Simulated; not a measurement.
The system is InP.

```
CELL_PARAMETERS angstrom
0.00000 2.76883 2.76883
2.76883 0.00000 2.76883
2.76883 2.76883 0.00000
ATOMIC_POSITIONS crystal
In 0.00000 0.00000 0.00000
P 0.50000 0.50000 0.50000
```

Measurements of this composition are mostly on another form, of space group No. 216.

```yaml
Program: an electronic-structure code
Task: single point
Functional: PBE
Potentials_or_basis: built-in PAW
Cutoff: "420 eV (not typed: the program's choice for these potentials)"
k_mesh: 8 × 8 × 8
Occupations: fermi-dirac, width 0.05 eV
Spin: no spin polarisation
```

On this cell: pressure 0.0 GPa; largest force zero by symmetry; band gap on the k mesh none (metal or under the smearing width).

The same run follows on a disturbed copy (atoms moved at random, drawn with an rms of 0.05 Å):

```
CELL_PARAMETERS angstrom
0.00000 2.76883 2.76883
2.76883 0.00000 2.76883
2.76883 2.76883 0.00000
ATOMIC_POSITIONS crystal
In 0.98367 0.00357 0.00587
P 0.51503 0.50159 0.48772
```

Q: What does the disturbed cell give?

A: The energy (extrapolated to zero smearing) moves by +4.9 meV/atom; pressure 0.3 GPa; largest force 0.195 eV/Å; band gap on the k mesh none (metal or under the smearing width).

Forces in eV/Å, atoms in the order of the input:
```
In  -0.100  0.064  0.154
P    0.100 -0.064 -0.154
```

Stress tensor (GPa, compression positive):
```
 0.18  0.02  0.04
 0.02 -0.06 -0.02
 0.04 -0.02  0.65
```

Run times: of two timed runs behind this (PBE single point; inputs of 2 atoms), the shorter took 0.8 s of wall time and the longer 8.9 s, on 2 threads of Intel Xeon Platinum 8259CL (Skylake/Cascade Lake). Launch command: `dft run input.yaml --threads 2 --pin off --max-ram 5120MiB --backend cpu --events-out ev --progress --plain --runs-dir out`. The hosts were shared, so the times are rough. The program was a development build.
